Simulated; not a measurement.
**SrSi2Ag2 (I4/mmm)**

These are results of DFT PBEsol, scalar-relativistic, plane waves, PAW, not measurements.

Plane waves to 420 eV, a k mesh through Γ of 12×12×12 on the computed 5-atom cell and Gaussian smearing (0.10 eV); no spin polarisation.

The structure is relaxed at this level of theory with its symmetry kept. Whether it is the stable form of this composition wasn't checked.

```cif
data_structure
_symmetry_space_group_name_H-M 'P 1'
_symmetry_Int_Tables_number 1
_cell_length_a 6.0349
_cell_length_b 6.0349
_cell_length_c 6.0349
_cell_angle_alpha 137.913
_cell_angle_beta 137.913
_cell_angle_gamma 61.036
_cell_volume 97.65
loop_
_atom_site_label
_atom_site_type_symbol
_atom_site_fract_x
_atom_site_fract_y
_atom_site_fract_z
_atom_site_occupancy
Sr1 Sr 0.00000 0.00000 0.00000 1
Si1 Si 0.38761 0.38761 0.00000 1
Si2 Si 0.61239 0.61239 0.00000 1
Ag1 Ag 0.75000 0.25000 0.50000 1
Ag2 Ag 0.25000 0.75000 0.50000 1
```

```
Space group                                                       : I4/mmm (No. 139)
Volume per atom                                                   : 19.53 Å³
Formation energy from the elements' standard states (uncorrected) : -0.359 eV/atom
Kohn–Sham band gap                                                : none (metal)
Density of states at the Fermi level                              : 1.40 states/eV per cell
Löwdin character within 0.5 eV of the Fermi level                 : Si 3p 63 %, Ag 4d 10 %, unprojected 17 %
Bulk modulus                                                      : 84 GPa
Its pressure derivative                                           : 4.8
Bader charges (e)                                                 : Sr (1 in the cell) 1.30, Si (2 in the cell) -0.24, Ag (2 in the cell) -0.41
```

Timing: 9 of the runs behind this took 0.85 s to 2.6 min of wall time each (median 82 s), on 1 to 4 threads of Arm Neoverse V2 (where recorded). For example: PBEsol fixed-volume relaxation (4 runs), 73 to 86 s each on one thread; PBEsol single point, 2.2 min on one thread; PBEsol cell relaxation, 2.6 min on one thread. Each time covers all that its run computed. Some hosts were shared, so the times are rough. The program was a development build.
